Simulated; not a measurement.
Theory: DFT PBE, scalar-relativistic, plane waves, PAW. Settings: cutoff 420 eV, Γ-centred meshes spaced at most about 0.3 Å⁻¹, and about 0.25 Å⁻¹ or finer for metals (2π included), Gaussian smearing. No spin polarisation.

All energies are static (0 K, no zero-point motion).

Question: Which of these relaxed structures of SnS2 is the lowest in energy?
A.

```
Sn S
1.0
     3.78696    0.00000    0.00000
     0.00000    3.78696    0.00000
     0.00000    0.00000    6.76974
Sn S
1 2
Direct
  0.00000 0.00000 0.00000
  0.00000 0.50000 0.22723
  0.50000 0.00000 0.77277
```

B.

```
Sn S
1.0
     1.85143    1.06892    7.03170
    -1.85143    1.06892    7.03170
     0.00000   -2.13785    7.03170
Sn S
1 2
Direct
  0.00000 0.00000 0.00000
  0.26329 0.26329 0.26329
  0.73671 0.73671 0.73671
```

C.

```
Sn S
1.0
    -4.97353    4.97353    4.97353
     4.97353   -4.97353    4.97353
     4.97353    4.97353   -4.97353
Sn S
3 6
Cartesian
  0.0000 4.9735 0.0000
  0.0000 0.0000 4.9735
  4.9735 0.0000 0.0000
  2.4868 0.0000 4.9735
  2.4868 4.9735 0.0000
  4.9735 0.0000 2.4868
  0.0000 4.9735 2.4868
  4.9735 2.4868 0.0000
  0.0000 2.4868 4.9735
```

Answer: B. The next of these, A, lies 83 meV/atom higher. Forms: B cadmium chloride type, R-3m; A P-4m2; C Im-3m. Counting S atoms around Sn (those within 1.25 times the shortest such distance or 1.15 times the sum of covalent radii): B has Sn 6; A has Sn 4; C has Sn 4. All come from invented guesses. Shaken at random and relaxed again, A came back. Shaken at random and relaxed again, B came back. The lowest form computed isn't among them: it has the cadmium iodide type, space group P-3m1 (No. 164), 27.5 Å³/atom, is reached from a Materials Project cell and lies under 1 meV/atom below the best shown.

Weakly bound directions are ill-defined at this level, which has no dispersion term (R-3m, P-4m2), and this can change margins and order among such cells. Cells without such a test can be saddle points. Some structure types and database cells were kept out of the candidates from the start, so a known form may be missing.
